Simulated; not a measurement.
Does Zn2SnO4 in Imma form from SnO2 and ZnO?

Plane-wave DFT with scalar-relativistic PAW potentials, cutoff 420 eV, Γ-centred meshes chosen by cell and gap, Gaussian smearing with energies taken to zero width. Every cell was relaxed (cell and atoms) in a run of its own, within the symmetry of its start. Functional: PBE.

The ternary relaxed to Imma, 14 atoms in the computed cell, a = 6.086 Å, b = 6.314 Å, c = 8.800 Å; sites (symmetry × multiplicity) Zn .2/m. × 4 + mm2 × 4, Sn 2/m.. × 4, O .m. × 8 + m.. × 8.

Total energies hold large constants for each element; a whole number of eV per atom of each element is taken off below, which cancels in a balanced reaction.

| compound | lowest structure computed | structures tried | V (Å³/atom) | gap on mesh (eV) | E (eV per formula unit, common shift removed) |
| --- | --- | --- | --- | --- | --- |
| Zn2SnO4 | Imma | 1 | 12.08 | 0.86 | -10.5475 |
| SnO2 | P4_2/mnm | 10 | 12.58 | 0.68 | -4.9846 |
| ZnO | P6_3mc | 4 | 12.32 | 0.74 | -2.8466 |

Q: Balance the reaction and work out its energy at 0 K.

A: The balance is SnO2 + 2 ZnO → Zn2SnO4. ΔE = 0.130 eV per formula unit, 18.6 meV/atom, and the volume changes by -2.9 %. This form of the ternary lies above these binaries, so at 0 K it is at best metastable, by at least this much: a few tens of meV per atom are within reach of entropy at synthesis temperatures (k_BT is 86 meV at 1000 K), though mixing entropy favours a disordered solid solution, not this ordered cell. Against the elements it is bound by 1.49 eV/atom, 80 times the size of this reaction energy: the binaries together are bound more strongly still, and stability is decided by the small difference. A lower form of a binary that wasn't tried would raise the value, and a lower form of the ternary would lower it.

Cost: 6 timed runs behind this (inputs of 2 to 14 atoms) took 6.6 s to 1.8 min of wall time each (median 28 s), on 1 to 4 threads of various AMD EPYC, Arm Neoverse and Intel Xeon processors (where recorded). Launch command of the longest: `dft run input.yaml --threads 4 --pin off --max-ram 12288MiB --backend cpu --events-out ev --progress --plain --runs-dir out`. Some hosts were shared with other jobs. The program was a development build.
